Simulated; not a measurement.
**Structures of Ni$_{3}$Sn: which is lowest?**

Plane-wave DFT with scalar-relativistic PAW potentials, cutoff 420 eV, Γ-centred meshes chosen by cell and gap, Gaussian smearing with energies taken to zero width. Every cell was relaxed (cell and atoms) in a run of its own, within the symmetry of its start. Functional: PBEsol.

Relaxed structures (starts from databases or built by putting these elements on another compound's sites):
A. Fm-3m, 4 atoms in the computed cell, a = 5.847 Å; sites (symmetry × multiplicity) Ni -43m × 8 + m-3m × 4, Sn m-3m × 4; start: database
B. Pm-3m, 4 atoms in the computed cell, a = 3.677 Å; sites (symmetry × multiplicity) Ni 4/mm.m × 3, Sn m-3m × 1; start: database

**Question.** Rank them by energy. Could pressure change the order?

**Answer.**
| structure | group | E − E(lowest) (meV/atom) | V (Å³/atom) | gap on mesh (eV) |
| --- | --- | --- | --- | --- |
| B | Pm-3m | 0.0 | 12.43 | 0.00 |
| A | Fm-3m | 57 | 12.49 | 0.00 |

B is lowest, 57 meV/atom under A. The lowest is also the densest of these, so pressure wouldn't bring one of the others in at first order. Other structures may lie lower than all of these, and vibrations aren't counted.

Spin polarisation was left out, and a magnetic state may lie lower.

Time and hardware: of two timed runs behind this (PBEsol cell relaxation; inputs of 4 atoms), the shorter took 28 s of wall time and the longer 70 s, on 1 to 2 threads of Arm Neoverse N1 or Arm Neoverse V1. The hosts were shared, and the program was a development build.
